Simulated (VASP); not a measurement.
# Ta2C (P-3m1) in VASP: notebook, part 2 of 2

VASP 6.6.1.

### 4 Single point, PBE

Input file INCAR:

```
ADDGRID = F ; ALGO = Normal
EDIFF = 1E-8 ; ENCUT = 900
GGA = PE ; ISIF = 2
ISMEAR = 0 ; LASPH = T
LCHARG = F ; LREAL = F
LWAVE = F ; NELM = 100
PREC = Accurate ; SIGMA = 0.05
```

Input file KPOINTS:

```
k-points
0
Gamma
  18 18 10
```

Input file POSCAR:

```
Ta2C
1.0
    3.1059000000      0.0000000000      0.0000000000
   -1.5529500000      2.6897883016      0.0000000000
    0.0000000000      0.0000000000      4.9464000000
Ta C
2 1
Direct
    0.6666666667      0.3333333333      0.7479900000
    0.3333333333      0.6666666667      0.2520100000
    0.0000000000      0.0000000000      0.0000000000
```

Potentials or basis: VASP PAW PBE potentials, release 64 (Ta_pv, C).

Run with:

```sh
cat potpaw_PBE.64/Ta_pv/POTCAR potpaw_PBE.64/C/POTCAR > POTCAR
mpirun -np 1 vasp_std > vasp.out
```

OUTCAR:

```text
EDIFF = 1E-8
   ENCUT = 900
   GGA = PE
   ISIF = 2
   ISMEAR = 0
   LASPH = T
   LREAL = F
   NELM = 100
   PREC = Accurate

 ion  position               nearest neighbor table
   1  0.667  0.333  0.748-   3 2.18   3 2.18   3 2.18   2 3.04   2 3.04   2 3.04   2 3.07   2 3.07
                             2 3.07
   2  0.333  0.667  0.252-   3 2.18   3 2.18   3 2.18   1 3.04   1 3.04   1 3.04   1 3.07   1 3.07
                             1 3.07
   3  0.000  0.000  0.000-   1 2.18   2 2.18   2 2.18   1 2.18   1 2.18   2 2.18

  LATTYP: Found a hexagonal cell.
 ALAT       =     3.1059000000
 C/A-ratio  =     1.5925818603

  Lattice vectors:

 A1 = (   3.1059000000,   0.0000000000,   0.0000000000)
 A2 = (  -1.5529500000,   2.6897883016,   0.0000000000)
 A3 = (   0.0000000000,   0.0000000000,   4.9464000000)

Analysis of symmetry for initial positions (statically):
=====================================================================
 Subroutine PRICEL returns:
 Original cell was already a primitive cell.

 Routine SETGRP: Setting up the symmetry group for a
 hexagonal supercell.

 Subroutine GETGRP returns: Found 12 space group operations
 (whereof 12 operations were pure point group operations)
 out of a pool of 24 trial point group operations.

The static configuration has the point symmetry D_3d.

Analysis of symmetry for dynamics (positions and initial velocities):
=====================================================================
 Subroutine PRICEL returns:
 Original cell was already a primitive cell.

 Routine SETGRP: Setting up the symmetry group for a
 hexagonal supercell.

 Subroutine GETGRP returns: Found 12 space group operations
 (whereof 12 operations were pure point group operations)
 out of a pool of 24 trial point group operations.

The dynamic configuration has the point symmetry D_3d.

 Subroutine INISYM returns: Found 12 space group operations
 (whereof 12 operations are pure point group operations),
 and found     1 'primitive' translations

[... 117 lines left out ...]
  volume/ion in A,a.u.               =      13.77        92.95
  Fermi-wavevector in a.u.,A,eV,Ry     =   1.402817  2.650940 26.774843  1.967895
  Thomas-Fermi vector in A             =   2.525541
   LORBIT       =      0    0 simple, 1 ext, 2 COOP (PROOUT), +10 PAW based schemes
   GGA     = PE    functional components
   LHFCALC =     F    Hartree Fock is set to
   AEXX    =    0.0000 exact exchange contribution
   IVDW    =     0    specifies the selected vdW correction
   LEPSILON=     F    determine dielectric tensor
   LRPA    =     F    only Hartree local field effects (RPA)
 non-spin polarized calculation
 Gauss-broadening in eV      SIGMA  =   0.05
  energy-cutoff  :      900.00
  volume of cell :       41.32
 maximum number of plane-waves:      2568
   NGX = 15   NGY = 15   NGZ = 25

 number of electron      26.0000001 magnetization

 Free energy of the ion-electron system (eV)
  ---------------------------------------------------
  ext. energy  EPLUGINS =         0.00000000
  ---------------------------------------------------
  free energy    TOTEN  =       -34.66978728 eV

  energy without entropy =      -34.66861611  energy(sigma->0) =      -34.66920170

 E-fermi :   6.5758     XC(G=0): -12.7663

 val. band max:        6.5732191182   @ k =   0.0556   0.0556   0.4000
 cond. band min:       6.5764224085   @ k =  -0.1111   0.4444   0.4000
 fundamental gap:      0.0032032903
 Fermi energy:         6.5758294791

 k-point     1 :       0.0000    0.0000    0.0000
  band No.  band energies     occupation
      1     -28.2944      2.00000
      2     -27.6210      2.00000
      3     -27.6210      2.00000
      4     -27.5107      2.00000
      5     -27.5107      2.00000
      6     -27.4264      2.00000
[... 457 lines left out ...]
      4     -27.8371      2.00000
      5     -27.6371      2.00000
      6     -27.6286      2.00000
[... 9 lines left out ...]
     16      10.9147      0.00000
     17      11.3455      0.00000

 [... further k-points ...]

------------------------ aborting loop because EDIFF is reached ----------------------------------------

  FORCE on cell =-STRESS in cart. coord.  units (eV):
  Direction    XX          YY          ZZ          XY          YZ          ZX
  --------------------------------------------------------------------------------------
  -------------------------------------------------------------------------------------
  Total        1.1922394      1.1922394      1.0509300      0.0000000     -0.0000000      0.0000000
  in kB       46.2252496     46.2252496     40.7464299      0.0000000     -0.0000000      0.0000000
  external PRESSURE =      44.3989764 kB  Pullay stress =       0.0000000 kB

 VOLUME and BASIS-vectors are now :
 -----------------------------------------------------------------------------
  energy-cutoff  :      900.00
  volume of cell :       41.32
      direct lattice vectors                 reciprocal lattice vectors
     3.105900000  0.000000000  0.000000000     0.321967868  0.185888235  0.000000000
    -1.552950000  2.689788302  0.000000000     0.000000000  0.371776470  0.000000000
     0.000000000  0.000000000  4.946400000     0.000000000  0.000000000  0.202167233

 POSITION                                       TOTAL-FORCE (eV/Angst)
 -----------------------------------------------------------------------------------
      1.55295      0.89660      3.69986        -0.000000     -0.000000     -0.253397
     -0.00000      1.79319      1.24654         0.000000      0.000000      0.253397
      0.00000      0.00000      0.00000        -0.000000      0.000000      0.000000
 -----------------------------------------------------------------------------------
    total drift:                                0.000000     -0.000000     -0.000000

  FREE ENERGIE OF THE ION-ELECTRON SYSTEM (eV)
  ---------------------------------------------------
  free  energy   TOTEN  =       -34.6697872844 eV

  energy  without entropy=      -34.6686161107  energy(sigma->0) =      -34.66920170
```

OSZICAR:

```text
N       E                     dE             d eps       ncg     rms          rms(c)
DAV:   1     0.246515981942E+03    0.24652E+03   -0.20602E+04 11220   0.241E+03
DAV:   2    -0.289770464746E+02   -0.27549E+03   -0.27249E+03 12843   0.522E+02
DAV:   3    -0.386774992663E+02   -0.97005E+01   -0.95520E+01 15423   0.791E+01
DAV:   4    -0.387790137247E+02   -0.10151E+00   -0.10064E+00 13800   0.815E+00
DAV:   5    -0.387801053205E+02   -0.10916E-02   -0.10891E-02 15823   0.756E-01    0.277E+01
DAV:   6    -0.349041569592E+02    0.38759E+01   -0.25443E+01 13012   0.290E+01    0.119E+01
DAV:   7    -0.347098044030E+02    0.19435E+00   -0.15207E+00 13427   0.838E+00    0.567E+00
DAV:   8    -0.346736175733E+02    0.36187E-01   -0.17072E-01 14409   0.332E+00    0.561E-01
DAV:   9    -0.346700579278E+02    0.35596E-02   -0.29822E-02 14881   0.108E+00    0.180E-01
DAV:  10    -0.346698913261E+02    0.16660E-03   -0.54943E-03 14418   0.571E-01    0.791E-02
DAV:  11    -0.346697869782E+02    0.10435E-03   -0.69721E-04 13271   0.164E-01    0.253E-02
DAV:  12    -0.346697880584E+02   -0.10801E-05   -0.29670E-05 15398   0.460E-02    0.577E-03
DAV:  13    -0.346697873489E+02    0.70949E-06   -0.23534E-06 13702   0.127E-02    0.426E-03
DAV:  14    -0.346697873006E+02    0.48277E-07   -0.73524E-07 14883   0.629E-03    0.727E-04
DAV:  15    -0.346697872784E+02    0.22214E-07   -0.21736E-08 12552   0.122E-03    0.185E-04
DAV:  16    -0.346697872844E+02   -0.59586E-08   -0.26769E-09  7395   0.392E-04
   1 F= -.34669787E+02 E0= -.34669202E+02  d E =-.117117E-02
```

stdout:

```text
POSCAR found type information on POSCAR TaC
 POSCAR found :  2 types and       3 ions
 scaLAPACK will be used
 LDA part: xc-table for (Slater+PW92), standard interpolation
 POSCAR, INCAR and KPOINTS ok, starting setup
 FFT: planning ... GRIDC
 FFT: planning ... GRID_SOFT
 FFT: planning ... GRID
 WAVECAR not read
 entering main loop
```

It took 12 min on 1 thread of AMD EPYC 7R43 (Zen 3), shared host; peak memory 0.55 GiB.

Results:

- Free energy: -34.6698 eV
- Pressure: 4.4 GPa
- Largest force: 0.253 eV/Å
- Band gap on the k mesh: none (metal or under the smearing width)

Forces in eV/Å, atoms in the order of the input:
```
Ta   0.000  0.000 -0.253
Ta   0.000  0.000  0.253
C    0.000  0.000  0.000
```

Stress tensor (GPa, compression positive):
```
4.62 0.00 0.00
0.00 4.62 0.00
0.00 0.00 4.07
```

Levels at points of the mesh, in eV from the Fermi level:
```
           k point  band 10  band 11  band 12  band 13  band 14  band 15  band 16  band 17
(0.00, 0.00, 0.00)    -3.63    -3.07    -0.03     0.49     0.49     1.12     1.12     2.37
(0.50, 0.00, 0.00)    -4.03    -3.71    -1.82    -0.30     3.28     3.42     4.60     5.02
(0.00, 0.00, 0.50)    -3.87    -1.80    -1.62    -0.28    -0.28     2.91     2.91     3.45
(0.50, 0.00, 0.50)    -3.61    -2.54    -1.20    -1.03     1.53     1.55     4.27     4.81
```

Spin-orbit coupling is left out, which matters for the levels of Ta.

### 5 The reference run

An earlier run on the cell as given: functional PBE; potentials or basis VASP PAW PBE potentials, release 64 (Ta_pv, C); cutoff 520 eV; k mesh 10 × 10 × 6; occupations fermi-dirac, width 0.05 eV; no spin polarisation.

* Pressure: 4.4 GPa
* Largest force: 0.235 eV/Å
* Band gap on the k mesh: none (metal or under the smearing width)

### 6 The runs side by side

```tsv
potentials or basis	k mesh	cutoff (eV)	smearing	mesh quality	gap on the mesh (eV)	pressure (GPa)	largest force (eV/Å)
VASP PAW PBE potentials, release 64 (Ta_sv_GW, C_GW)	5 × 5 × 3	450	gaussian 0.02 eV	coarse	none	-	0.48
VASP PAW PBE potentials, release 64 (Ta_pv, C)	18 × 18 × 10	900	gaussian 0.05 eV	not flagged	none	4.4	0.25
VASP PAW PBE potentials, release 64 (Ta_pv, C)	10 × 10 × 6	520	fermi-dirac 0.05 eV	not flagged	none	4.4	0.23
```

Alike in all rows: task single point; level PBE; no spin polarisation; cell as given.

Caveats: some runs use coarse meshes; the cutoff is under 1.25 times the usual one of these potentials, so pressure, stress and relaxed cells hold a basis-set (Pulay) error (some runs).

Absolute energies hang on the potentials; compare differences alone.
